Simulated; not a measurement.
CH3SH on the (001) surface of MoS2, space group R3m (No. 160) (top face towards +c; held atoms: 1, 2, 3, 4), one molecule per 34.4 Å². Starting structure (upright, lowest atom H over a hollow S-S-S site; the molecule's atoms stand last):

```xyz
18
Lattice="6.3059 0.0000 0.0000 -3.1529 5.4611 0.0000 0.0000 0.0000 24.2540" Properties=species:S:1:pos:R:3 pbc="T T T"
S     3.1529    1.8204    8.0000
S     1.5765    4.5509    8.0000
S     0.0000    1.8204    8.0000
S    -1.5765    4.5509    8.0000
Mo    1.5765    0.9102    9.5680
Mo    0.0000    3.6407    9.5680
Mo    4.7294    0.9102    9.5680
Mo    3.1529    3.6407    9.5680
S     3.1529    1.8204   11.1360
S     1.5765    4.5509   11.1360
S     0.0000    1.8204   11.1360
S    -1.5765    4.5509   11.1360
C     1.4030    2.3954   15.2821
S     1.0167    1.6495   13.6733
H     0.8897    3.3751   15.3712
H     1.0547    1.7230   16.0928
H     2.4993    2.5417   15.3712
H     1.5765    2.7305   12.9660
```

Theory: DFT PBE+D3(BJ), scalar-relativistic, plane waves, PAW. Cutoff 420 eV; k points 3×3×1 on the computed 18-atom cell (Γ-centred); Gaussian smearing, width 0.05 eV; no spin polarisation. A dipole correction removes the field between periodic images along c.

E_ads is per molecule, from the clean relaxed slab and the free relaxed molecule; negative means bound; no zero-point or thermal terms, forces under 0.04 eV/Å, and the free molecule is spin-polarised where open-shell. Heights count from the highest slab atom.

**Question.** What does it relax to?

**Answer.** E_ads = -0.39 eV; the molecule stays whole. Final structure after 30 steps:

```
CELL_PARAMETERS angstrom
6.30590 0.00000 0.00000
-3.15295 5.46107 0.00000
0.00000 0.00000 24.25403
ATOMIC_POSITIONS crystal
S 0.66667 0.33333 0.32984
S 0.66667 0.83333 0.32984
S 0.16667 0.33333 0.32984
S 0.16667 0.83333 0.32984
Mo 0.33361 0.16708 0.39462
Mo 0.33322 0.66637 0.39454
Mo 0.83327 0.16687 0.39421
Mo 0.83340 0.66636 0.39457
S 0.66714 0.33277 0.45916
S 0.66733 0.83429 0.45905
S 0.16528 0.33261 0.45906
S 0.16722 0.83363 0.45918
C 0.78919 0.60410 0.59791
S 0.45821 0.44694 0.58928
H 0.85314 0.76312 0.62514
H 0.83070 0.47099 0.61685
H 0.88290 0.66006 0.55797
H 0.44823 0.63355 0.56421
```

Each end is the local minimum that its start leads to.

Wall times, where recorded: PBE+D3(BJ) single point (3 runs, 6 to 18 atoms), 1 to 4.3 s each on 4 threads; PBE+D3(BJ) cell relaxation (3 atoms), 31 s on one thread; PBE+D3(BJ) relaxation (4 runs, 12 to 18 atoms), 11 s to 2 min each on 4 threads. They ran on various AMD EPYC, Arm Neoverse and Intel Xeon processors. Launch command of the longest: `dft run input.yaml --threads 4 --pin off --max-ram 10240MiB --backend cpu --events-out ev --progress --plain --runs-dir out`. Each time covers all that its run computed. The hosts were shared, so the times are rough. The program was a development build.
